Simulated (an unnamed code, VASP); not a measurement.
## Zn11Se12 (V_Zn): VASP beside the unnamed code

Wanted: the spread between two codes on one cell, functional and k mesh. The cell is taken from a series of runs on this material, whose earlier steps may have relaxed, scaled, displaced or heated it; both programs get it as it stands.

Program: the unnamed code. Level of theory: plane waves, with VASP 6.6.1 beside it; r2SCAN. Results are calculated unless marked as measured.

### 1. The structure

The cell holds 23 atoms: 11 Zn and 12 Se. Cell: a = 8.011 Å, b = 8.011 Å, c = 12.017 Å, α = 60.0°, β = 60.0°, γ = 60.0°. It derives from ZnSe (ZnSe (F-43m)). Nearest the centre at fractional (0.500, 0.500, 0.667): Se22 at 2.39 Å, Se20 at 2.46 Å, Se17 at 2.46 Å, Se23 at 2.49 Å, Zn5 at 3.94 Å, Zn8 at 3.95 Å, Zn4 at 3.96 Å, Zn7 at 3.97 Å. The cell carries charge +1.

Structure file:

```
Zn Se
1.0
     0.00000    5.66488    5.66488
     5.66488    0.00000    5.66488
     8.49733    8.49733    0.00000
Zn Se
11 12
Direct
  0.00042 0.99830 0.99946
  0.99971 0.99916 0.33265
  0.00042 0.99973 0.66433
  0.00405 0.50009 0.99529
  0.98996 0.50001 0.33703
  0.00099 0.49865 0.66577
  0.50114 0.00280 0.99544
  0.49997 0.99055 0.33695
  0.50095 0.99920 0.66674
  0.50071 0.49780 0.00088
  0.49894 0.49808 0.33740
  0.12560 0.12467 0.08141
  0.12497 0.12481 0.41467
  0.12560 0.12287 0.74877
  0.12411 0.62284 0.08358
  0.12422 0.62399 0.41430
  0.12355 0.62721 0.74650
  0.62527 0.12120 0.08384
  0.62416 0.12334 0.41516
  0.62802 0.12400 0.74673
  0.62667 0.62524 0.08296
  0.61892 0.61913 0.42274
  0.62838 0.62613 0.75124
```

### 2. The unnamed code: single point, r2SCAN

The unnamed code runs on its PAW soft_1 files.

A single point takes one fixed geometry, so differences don't come from the geometry; what else differs is listed under the comparison.

Contents of input.yaml:

```yaml
crystal:
  checkpoint: "../qp1_M1.relax.run"
  host: checkpoint
total_charge: 1
basis:
  ecutwfc: 500
  xc_grid: 2
hamiltonian:
  xc: r2scan
  pseudopotentials: { kind: paw, paw: { folder: soft_1 } }
kpoints:
  mp_grid: { grid: [2, 2, 2], shift: [0.5, 0.5, 0.5] }
magnetization:
  spin_polarized: true
  initial_magnetization: 1
  spin_locking: { lock_magnetization: hard }
scf:
  occupations: { method: fixed }
  max_iter: 80
output:
  forces: true
  eigenvalues: true
  charged_corrections:
    epsilon: 7.48
    static_epsilon: 10.54
    defect_position: [0.5, 0.5, 0.666667]
  eigenstates: { localisation: true }
  populations: true
  efg: {}
checkpoint:
  read: "../qp1_M1.relax.run"
  write: "../qp1_M1.point.run"
  compress: false
  write_wavefunctions: false
  write_every: 100000
```

Launch:

```sh
> dft run input.yaml --threads 4 --pin off --max-ram 7536MiB --backend cpu --events-out ev --progress --plain --runs-dir out
```

Numbers of over 12 decimals in the logs are rounded to 6 here.

What it wrote:

```text
Warning: This run holds its total moment fixed (magnetization.spin_locking.lock_magnetization: hard) and mixes its density by anderson or broyden (scf.mixing.algorithm, typed or taken by auto). Slabs with a fixed moment have converged under broyden above another state at the same moment, at the default mixing steps and at smaller ones, and under scf.lower_state_search: standard, light or off a state that such a mixer [...]
crystal.checkpoint: the structure is that of <dir>, a `relax` run, at its step 4: its result, under r2scan at a charge of 1 e; 23 atoms read, 0 with a starting moment; crystal.structure_sha256 for this input is
Engine: dft, aarch64-unknown-linux-gnu
Pseudopotentials: kind: paw
Pseudopotential: Zn, paw, valence charge 12, recommended cutoff 500 eV (meta_gga), soft_1/Zn.paw
Pseudopotential: Se, paw, valence charge 16, recommended cutoff 500 eV (meta_gga), soft_1/Se.paw
Functional definition: r2SCAN
  parameter k0 = 0.174
  parameter k1 = 0.065
  parameter a1 = 4.9479
  exchange = r2scan_x(k0 = k0, k1 = k1, a1 = a1)
  correlation = r2scan_c
Crystal: 23 atoms, lattice volume = 545.374 Å³
Basis set: ecut = 500 eV, 13817 PW (Γ), exchange–correlation on 120×120×180 points (8 copies of the dense FFT grid, shifted against one another)
Bands: 195, of which v1, the nominal top of the filled ones, is band 162 counted from 1 (161 counted from 0)
Symmetry: 1 space group operations
Space group: P1 (ITA 1), of the structure as read, at distance tolerance 8.2e-5 Å
Magnetic group: BNS 1.1 (UNI 1), of the structure as read, at distance tolerance 8.2e-5 Å
k-points: 4 of 8 (time reversal used)
Non-local potential: Zn, projectors of the file, l = 0: 2, l = 1: 2, l = 2: 3, l = 3: 1
Non-local potential: Se, projectors of the file, l = 0: 2, l = 1: 2, l = 2: 3, l = 3: 1
PAW form: soft (Blöchl's): semilocal exchange-correlation on the pseudo side does not see the compensation charge
PAW frozen core: Zn, regenerated for the run's functional (the file was generated under x = pbe(κ = 0.804, μ = 0.219515), c = pbe(β = 0.066725))
PAW frozen core: Se, regenerated for the run's functional (the file was generated under x = pbe(κ = 0.804, μ = 0.219515), c = pbe(β = 0.066725))
PAW one-centre angular grid: Zn, 590 points (default); XC on 160 Gauss nodes
PAW one-centre angular grid: Se, 590 points (default); XC on 160 Gauss nodes
Initial density: read from a saved state, or passed on in memory by an earlier SCF of this step, an earlier step, the calling program or the single point that the run made first
Stability of the state it starts from, as read at its close in the collinear treatment: not read, because the mixer in use, unlike msr1, does not test its closes by its own steps (another_mixer); its run was given moments
Starting moments: Σ|m| = 1 μB on 23 of 23 sites; this step starts from the density that it was given
Initial wavefunctions: those read from a saved state, or passed on in memory by an earlier step or the calling program
Functional: x = r2scan, c = r2scan; τ floored in thin density (d = 2e-4 eV/Å³)
SCF iter   1: F=—  HF=-102342.349851 eV  |F-HF|=—  |Δ(HF+E_count)|=         —  Δρ=2.10e-7 (↑2.10e-7 ↓1.95e-7)  dr2=1.08e-9  dr2_τ=3.67e-12  dr2_m=5.57e-11  M=1.000 μB ∫|m|=1.495 μB  β_m=1.20  ethr=1.06e-12  ⟨swp⟩=3.5  Hψ=3898  notcnv=0
preconditioner: auto → Resta (q_TF=auto, 2.500 Å⁻¹)  ε∞=4.8  [insulator: Δε(μ)=0.008 eV  Ē_g=11.583 eV  n_scr=148 (ndim 8)  ℏωp=22.7 eV  f_vac=0.128  ε∞_Penn≈4.8]
spin=Collinear: Resta preconditioning applied to the charge; magnetization (m = ρ↑ − ρ↓) channel mixes plain (no charge-response kernel on spin).
SCF iter   2: F=-102342.349851 eV  HF=-102342.349851 eV  |F-HF|=2.33e-10  |Δ(HF+E_count)|=  3.35e-10  Δρ=1.65e-7 (↑1.65e-7 ↓1.53e-7)  dr2=7.23e-10  dr2_τ=2.12e-12  dr2_m=2.69e-11  M=1.000 μB ∫|m|=1.495 μB  ethr=1.00e-12  ⟨swp⟩=2.0  Hψ=2641  notcnv=0
SCF 1 converged in 2 iterations: F = -102342.349851 eV  dr2 = 7.23e-10
  greatest PAW one-centre occupation: 1.000 electrons in one spin orbital (limit 2), on the Se atom at site 11 (counted from 0), in its partial waves of l = 2
this state was not tested for a lower state beside it, because the mixer in use, unlike msr1, does not test its closes by its own steps (another_mixer; see scf.mixing.algorithm and scf.lower_state_search)
SCF converged after 2 iterations
Magnetization: 1.0000 μB (162.0000 up, 161.0000 down)
Absolute magnetization: 1.4862 μB (∫|ρ↑−ρ↓|, with the PAW one-centre terms)
[...]
--- Band table (eV; the first three rows and the last of 8) ---
  k-point 0 ↑: bands = [... 158 lower, 4.8826, 4.9698, 5.1631, 5.5453, 5.6517, 8.6682, 9.5317, 9.5455, ... 29 higher]
  k-point 1 ↑: bands = [... 158 lower, 4.9937, 5.0105, 5.1620, 5.2523, 5.5528, 9.1304, 9.4350, 9.6010, ... 29 higher]
  k-point 2 ↑: bands = [... 158 lower, 4.8555, 4.9514, 5.0340, 5.2081, 5.3809, 9.5893, 9.7801, 10.1026, ... 29 higher]
  k-point 3 ↓: bands = [... 158 lower, 4.8864, 5.0681, 5.2247, 5.5175, 5.7011, 9.6188, 9.8101, 10.1133, ... 29 higher]
--- Löwdin populations: 23 sites ---
  site symbol       q [e]    m [muB]
     0     Zn     10.6987    -0.0003
     1     Se     17.0422    -0.0202
     2     Zn     10.6991    -0.0003
     3     Se     17.0414    -0.0351
     4     Zn     10.6930    -0.0023
     5     Se     17.0284    -0.0146
     6     Zn     10.6974    -0.0015
     7     Se     17.0103    -0.0167
     8     Zn     10.6979    -0.0001
     9     Se     17.0353    -0.0295
    10     Zn     10.6944    -0.0021
    11     Se     16.7758     0.3810
    12     Zn     10.6976    -0.0014
    13     Se     17.0097    -0.0167
    14     Zn     10.6976    -0.0001
    15     Se     17.0353    -0.0296
    16     Zn     10.6944    -0.0021
    17     Se     16.7800     0.3681
    18     Zn     10.7008    -0.0014
    19     Se     16.9557     0.0430
    20     Zn     10.6988    -0.0008
    21     Se     16.8334     0.0414
    22     Se     16.7780     0.3582
  spilling = 0.006207 (of n_electrons = 323.000000)
```

Elapsed: 52 s, on 4 threads of Arm Neoverse V1, shared host; peak memory 3 GiB.

(Part 1 of 2 ends here.)

[Lines on the potential files, build, host, timing and source positions are cut from VASP's logs without a mark.]

[Logs are printed without paths, hosts, clocks, repeated set-up lines and the standing remarks that a program may print on its own settings, such as how far it seeks lower states.]

[Hosts, paths, dates, database ids (printed as entryN), source tags and the programs' standing remarks are cut or masked in the printed files.]

[VASP runs that did not converge can be left out without a line of their own.]
